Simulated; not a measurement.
**NiO2: atomic charges with revPBE+U**

The system is NiO2.

```
Ni O
1.0
     2.74615   -0.03555    0.01417
    -1.40386    2.49074   -0.01238
     0.02338   -0.01009    4.61412
Ni O
1 2
Cartesian
  0.0117 -0.0050 2.3071
  -0.0136 1.6457 1.3528
  1.3793 0.7994 3.2631
```

The cell comes from a database or a generator and needn't be the stable form of this composition.

The cell isn't the ideal one: cell strained at random at fixed volume.

```
Program             : unnamed code
Task                : atomic charges
Functional          : revPBE
Potentials or basis : built-in PAW
Cutoff              : 420 eV (not typed: the program's choice for these potentials)
k mesh              : 9 × 8 × 5
Occupations         : tetrahedron
Spin                : collinear spin, ferromagnetic start
Starting moments    : [1.0, 0.0, 0.0] μB
Hubbard terms       : Ni d U = 4.0 eV
Hubbard projectors  : all-electron-atomic
Double counting     : fll
```

```
Pressure               : 6.7 GPa
Largest force          : 0.348 eV/Å
Band gap on the k mesh : 1.24 eV, indirect (least direct gap 1.53 eV)
Net moment             : 0.00 μB per cell
Absolute moment        : 0.00 μB per cell
Bader charges          : Ni +1.40; O -0.70 e
```

Forces on the atoms (eV/Å):
```
Ni   0.000  0.000  0.000
O   -0.017 -0.275 -0.212
O    0.017  0.275  0.212
```

Stress tensor (GPa, compression positive):
```
13.13  3.14  0.24
 3.14  1.34  2.80
 0.24  2.80  5.60
```

Levels at points of the mesh, in eV from the valence-band top:
Spin up:
| k point | band 13 | band 14 | band 15 | band 16 | band 17 |
| --- | --- | --- | --- | --- | --- |
| (0.00, 0.00, 0.00) | -0.76 | -0.63 | -0.35 | 2.48 | 2.65 |
| (0.00, -0.50, 0.00) | -2.15 | -1.86 | -1.46 | 1.80 | 2.62 |
Spin down:
| k point | band 12 | band 13 | band 14 | band 15 | band 16 | band 17 |
| --- | --- | --- | --- | --- | --- | --- |
| (0.00, 0.00, 0.00) | -0.80 | -0.76 | -0.63 | -0.35 | 2.48 | 2.65 |
| (0.00, -0.50, 0.00) | -2.22 | -2.15 | -1.86 | -1.46 | 1.80 | 2.62 |

Eigenvalues of the final occupation matrices:
| site | spin | trace | eigenvalues |
| --- | --- | --- | --- |
| site 1 | 1 | 4.29 | 0.65 0.66 0.99 0.99 0.99 |
| site 1 | 2 | 4.29 | 0.65 0.66 0.99 0.99 0.99 |

Run time: 24 s on 2 threads of Arm Neoverse V2, on a shared host, peak memory 0.47 GiB.

Caveat: the magnetic or orbital state may not be the lowest; odd divisions of the mesh miss points on the zone boundary, where band edges often lie, so the gap on the mesh can be too wide; the pressure holds a Pulay correction of +0.8 GPa for the finite cutoff; the PAW data sets come from PBE, with cores solved anew for the run's functional, which leaves a small shift of forces and pressure; with tetrahedron occupations forces and stress needn't match the slope of the energy; the starting moments weren't kept. A k mesh can miss the band edges.
